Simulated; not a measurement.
MgCdTe2:

```
Te Cd Mg
1.0
     4.61362    0.00000    0.00000
     0.00000    4.61362    0.00000
     0.00000    0.00000    6.49047
Te Cd Mg
2 1 1
Direct
  0.50000 0.00000 0.74455
  0.00000 0.50000 0.25545
  0.00000 0.00000 0.00000
  0.50000 0.50000 0.50000
```

The cell comes from a database or a generator and needn't be the stable form of this composition.

| Item | Value |
| --- | --- |
| Program | unnamed code |
| Task | single point |
| Functional | PBE |
| Potentials or basis | built-in PAW |
| Cutoff | 420 eV (not typed: the program's choice for these potentials) |
| k mesh | 6 × 6 × 4 |
| Occupations | fermi-dirac, width 0.05 eV |
| Spin | no spin polarisation |

On this cell: pressure 0.8 GPa; largest force 0.041 eV/Å; band gap on the k mesh 1.46 eV, direct.

The same run follows on a disturbed copy (atoms moved at random, drawn with an rms of 0.05 Å):

```
CELL_PARAMETERS angstrom
4.61362 0.00000 0.00000
0.00000 4.61362 0.00000
0.00000 0.00000 6.49047
ATOMIC_POSITIONS crystal
Te 0.49291 0.98470 0.74349
Te 0.99306 0.49480 0.25304
Cd 0.01610 0.00891 0.00890
Mg 0.49801 0.49212 0.50320
```

What changes?

The energy moves by +11.3 meV/atom; pressure 1.0 GPa; largest force 0.533 eV/Å; band gap on the k mesh 1.38 eV, direct.

Forces in eV/Å, atoms in the order of the input:
```
Te   0.351  0.194  0.088
Te   0.076  0.283  0.302
Cd  -0.311 -0.306 -0.306
Mg  -0.115 -0.171 -0.085
```

Stress tensor (GPa, compression positive):
```
 0.38 -0.07 -0.69
-0.07  1.58  0.70
-0.69  0.70  1.00
```

Caveats: spin-orbit coupling is left out, which moves the levels of the heavy elements.

Time and hardware: of two timed runs behind this (PBE single point; inputs of 4 atoms), the shorter needed 6.4 s of wall time and the longer 16 s, on 2 threads of Arm Neoverse V1. Launch command: `dft run input.yaml --threads 2 --pin off --max-ram 5120MiB --backend cpu --events-out ev --progress --plain --runs-dir out`. The hosts were shared with other jobs. The program was a development build.
